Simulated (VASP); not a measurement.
# Band structure: compounds in the rock-salt structure

PBE, VASP 6.6.1. Cutoff, mesh and other numerical settings are chosen for each system.

| System | k mesh | Smallest gap over path and mesh (eV) |
|---|---|---|
| AlN | 12 × 12 × 12 | 4.424 |
| YN | 12 × 12 × 12 | 0.178 |
| LiF | 12 × 12 × 12 | 9.073 |
| KBr | 7 × 7 × 7 | 4.434 |
| RbBr | 7 × 7 × 7 | 4.362 |
| BaTe | 7 × 7 × 7 | 1.329 |
| NaI | 8 × 8 × 8 | 3.641 |

Limits: PBE gaps are mostly well below measured ones; spin-orbit coupling is left out, which matters most with heavy elements; not each of these compounds or elements is stable in this structure.

## Input for AlN

INCAR:
```
GGA = PE
ISMEAR = 0
SIGMA = 0.03
LWAVE = False
LCHARG = False
NBANDS = 26
PREC = Accurate
LASPH = True
LREAL = False
ALGO = Normal
EDIFF = 1E-7
NELM = 120
GGA_COMPAT = False
ENCUT = 640
EFERMI = MIDGAP
```

KPOINTS:
```
Automatic mesh
0
Gamma
  12 12 12
  0 0 0
```

KPOINTS_OPT:
```
path GXWKGLUWLK,UX
32
line-mode
reciprocal
 0.0000000000  0.0000000000  0.0000000000  G
 0.5000000000  0.0000000000  0.5000000000  X

 0.5000000000  0.0000000000  0.5000000000  X
 0.5000000000  0.2500000000  0.7500000000  W

 0.5000000000  0.2500000000  0.7500000000  W
 0.3750000000  0.3750000000  0.7500000000  K

 0.3750000000  0.3750000000  0.7500000000  K
 0.0000000000  0.0000000000  0.0000000000  G

 0.0000000000  0.0000000000  0.0000000000  G
 0.5000000000  0.5000000000  0.5000000000  L

 0.5000000000  0.5000000000  0.5000000000  L
 0.6250000000  0.2500000000  0.6250000000  U

 0.6250000000  0.2500000000  0.6250000000  U
 0.5000000000  0.2500000000  0.7500000000  W

 0.5000000000  0.2500000000  0.7500000000  W
 0.5000000000  0.5000000000  0.5000000000  L

 0.5000000000  0.5000000000  0.5000000000  L
 0.3750000000  0.3750000000  0.7500000000  K

 0.6250000000  0.2500000000  0.6250000000  U
 0.5000000000  0.0000000000  0.5000000000  X
```

POSCAR:
```
AlN
1.0
    0.0000000000      2.0345180000      2.0345180000
    2.0345180000      0.0000000000      2.0345180000
    2.0345180000      2.0345180000      0.0000000000
Al N
1 1
Direct
    0.5000000000      0.5000000000      0.5000000000
    0.0000000000      0.0000000000      0.0000000000
```

Commands:
```
cat potpaw_PBE.64/Al/POTCAR potpaw_PBE.64/N/POTCAR > POTCAR
mpirun -np 1 vasp_std > vasp.out
```

Cost: 7 timed runs behind this (PBE band structure; inputs of 2 atoms) took 94 s to 6 min of wall time each (median 4.4 min), on one MPI rank of various AMD EPYC and Intel Xeon processors. The hosts were shared with other jobs.
